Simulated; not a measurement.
# Ge2Pt: convergence and cost

An exercise on one series of results from a longer session: the logs are not shown, and one member is left open.

Method: DFT PBE, scalar-relativistic, plane waves, PAW.

2 further runs of the same task are left out: 1 for a known fault of the program, 1 set aside as unsound or not needed.

**The system as given**

The structure is orthorhombic, space group Pnnm (No. 58). The conventional cell has a = 5.779 Å, b = 6.197 Å, c = 2.914 Å, α = 90.00°, β = 90.00°, γ = 90.00°. Around Ge (site symmetry m) lie 1 Ge at 2.50 Å and 3 Pt at 2.52 Å. Around Pt (site symmetry 2/m) lie 6 Ge at 2.52 Å.

Structure file:

```
Ge Pt
1.0
     5.77900    0.00000    0.00000
     0.00000    6.19700    0.00000
     0.00000    0.00000    2.91400
Ge Pt
4 2
Direct
  0.17000 0.62500 0.00000
  0.83000 0.37500 0.00000
  0.33000 0.12500 0.50000
  0.67000 0.87500 0.50000
  0.00000 0.00000 0.00000
  0.50000 0.50000 0.50000
```

Source of the structure: the Crystallography Open Database. It is taken as it stands there.

**The base input**

The input, input.yaml:

```yaml
crystal:
  lattice:
    - [5.779, 0.0, 0.0]
    - [0.0, 6.197, 0.0]
    - [0.0, 0.0, 2.914]
  atoms:
    - { symbol: Ge, position: [0.17, 0.625, 0.0] }
    - { symbol: Ge, position: [0.83, 0.375, 0.0] }
    - { symbol: Ge, position: [0.33, 0.125, 0.5] }
    - { symbol: Ge, position: [0.67, 0.875, 0.5] }
    - { symbol: Pt, position: [0.0, 0.0, 0.0] }
    - { symbol: Pt, position: [0.5, 0.5, 0.5] }
basis:
  ecutwfc: 420
kpoints:
  mp_grid: { grid: [6, 6, 12] }
hamiltonian:
  xc: pbe
scf:
  occupations: { method: gaussian, width: 0.1 }
output:
  forces: true
  stress: true
  eigenvalues: true
  populations: true
```

Its results, from an earlier run: -7037.9828 eV/atom at zero smearing, pressure 6.47 GPa, largest force 0.350 eV/Å, no gap on the mesh, in 7 SCF cycles and 36 s.

The first run:

The input, input.yaml:

```yaml
crystal:
  lattice:
    - [5.779, 0.0, 0.0]
    - [0.0, 6.197, 0.0]
    - [0.0, 0.0, 2.914]
  atoms:
    - { symbol: Ge, position: [0.17, 0.625, 0.0] }
    - { symbol: Ge, position: [0.83, 0.375, 0.0] }
    - { symbol: Ge, position: [0.33, 0.125, 0.5] }
    - { symbol: Ge, position: [0.67, 0.875, 0.5] }
    - { symbol: Pt, position: [0.0, 0.0, 0.0] }
    - { symbol: Pt, position: [0.5, 0.5, 0.5] }
basis:
  ecutwfc: 420
kpoints:
  mp_grid: { grid: [1, 1, 1] }
hamiltonian:
  xc: pbe
scf:
  occupations: { method: gaussian, width: 0.1 }
output:
  forces: true
  stress: true
  eigenvalues: true
```

On the command line:

```
$ dft run input.yaml --threads 1 --pin off --max-ram 2560MiB --backend cpu --events-out ev --progress --plain --runs-dir out
```

Among the steps run: K-point mesh set to 1×1×1; K-point mesh: 1×1×2; K-point mesh: 2×2×4; K-point mesh set to 4×4×6; K-point mesh: 4×4×8; K-point mesh: 6×4×8; K-point mesh set to 6×6×10; K-point mesh: 8×6×14; K-point mesh set to 8×8×16; K-point mesh: 10×10×18.

One of the session's tables, all rows but one given; the rest of the session is left out.

```
    mesh  ΔE (meV/atom)  largest change of a force component (eV/Å)
   1×1×1          -2159                                       0.539
   1×1×2           -148                                       0.794
   2×2×4           79.0                                       0.030
   4×4×6           0.23                                       0.072
   4×4×8           6.50                                       0.024
   6×4×8              ?                                           ?
  6×6×10          -1.07                                       0.014
  6×6×12          -0.86                                       0.012
  8×6×14          -0.69                                       0.017
  8×8×16          -0.28                                       0.012
10×10×18           0.00                                       0.000
```

Q: Estimate the row for 6×4×8 from the others.

As computed: ΔE (meV/atom): 4.93; largest change of a force component (eV/Å): 0.014. In the column «ΔE (meV/atom)» it lies between 4×4×6 (0.23) and 4×4×8 (6.50).

CPU times come from a shared host, so they are rough.

Limits of these values: That is measured against the best run here, which may itself be short of the limit. The gaps on the coarsest meshes are artefacts of sampling: the crystal is a metal on the dense ones. The error changes sign along the series, since a k mesh isn't variational, and a metal needs dense meshes to resolve its Fermi surface. The listed cell is far from this method's equilibrium (6.5 GPa, forces up to 0.35 eV/Å), so its values are not those of the relaxed crystal.

Cost: 11 of the runs behind this (PBE single point; inputs of 6 atoms) took 0.74 to 98 s of wall time each (median 15 s), on one thread of Arm Neoverse V2. The machines were shared, so the times are rough. The program was a development build.
